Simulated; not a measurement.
How much do the gradients of Na2SnF6 depend on the method?

Cell: a computed structure from the Materials Project (it need not be an observed phase), atoms as given.

Space group P4_2/mnm (No. 136); a = 5.0226, c = 10.0306 Å.

```
site  Wyckoff  site symmetry       x       y       z
  Na       4e           2.mm  0.0000  0.0000  0.3362
  Sn       2a           m.mm  0.0000  0.0000  0.0000
  F7       4f           m.2m  0.7208  0.7208  0.0000
 F11       8j            ..m  0.6877  0.6877  0.3537
```

One atom of each set is listed.

First run. Computed with an electronic-structure code: DFT, PBE, plane waves and PAW, scalar-relativistic, 420 eV cutoff, Γ-centred 4×4×2 k-points, Fermi–Dirac smearing 0.02 eV.

```json
{"site": "Na", "V_zz (10²¹ V/m²)": "-0.47", "η": "0.95"}
{"site": "Sn", "V_zz (10²¹ V/m²)": "3.24", "η": "0.95"}
{"site": "F7", "V_zz (10²¹ V/m²)": "11.79", "η": "0.15"}
{"site": "F11", "V_zz (10²¹ V/m²)": "11.45", "η": "0.17"}
```

Second run. The same atoms and settings, except that the functional is r2SCAN and the cutoff is 500 eV.

(1) What does the second run give?

## Answers

(1) 

```csv
site,V_zz,η,change of V_zz
Na,-0.50,0.91,-0.03
Sn,3.19,0.98,-0.05
F7,11.44,0.14,-0.35
F11,11.16,0.16,-0.29
```

The largest change of V_zz is on F7, from 11.79 to 11.44. In per cent, |V_zz| changes by -1 on Sn, -3 on F (all sites that start above 0.5). Isomer shifts (Sn against SnO₂, from the density at the nucleus and a line fitted to measured compounds for each functional; the lines scatter by about 0.1 mm/s, so smaller changes between functionals mean little): Sn -0.34 → -0.33 mm/s.

Without spin–orbit coupling (the program notes it for Sn) the gradients can shift by some per cent, and by up to a factor of two, as the program warns.
For the second run: With these PAW files V_zz is typically within 2 to 3 % of all-electron values, but misses above 10 % occur on Sn.

Of two timed runs behind this (inputs of 18 atoms), the shorter took 30 s of wall time and the longer 78 s, on one thread of Intel Xeon Platinum 8488C (Sapphire Rapids). Launch command: `dft run input.yaml --threads 1 --pin off --max-ram 2560MiB --backend cpu --events-out ev --progress --plain --runs-dir out`. The hosts were shared with other jobs. The program was a development build.
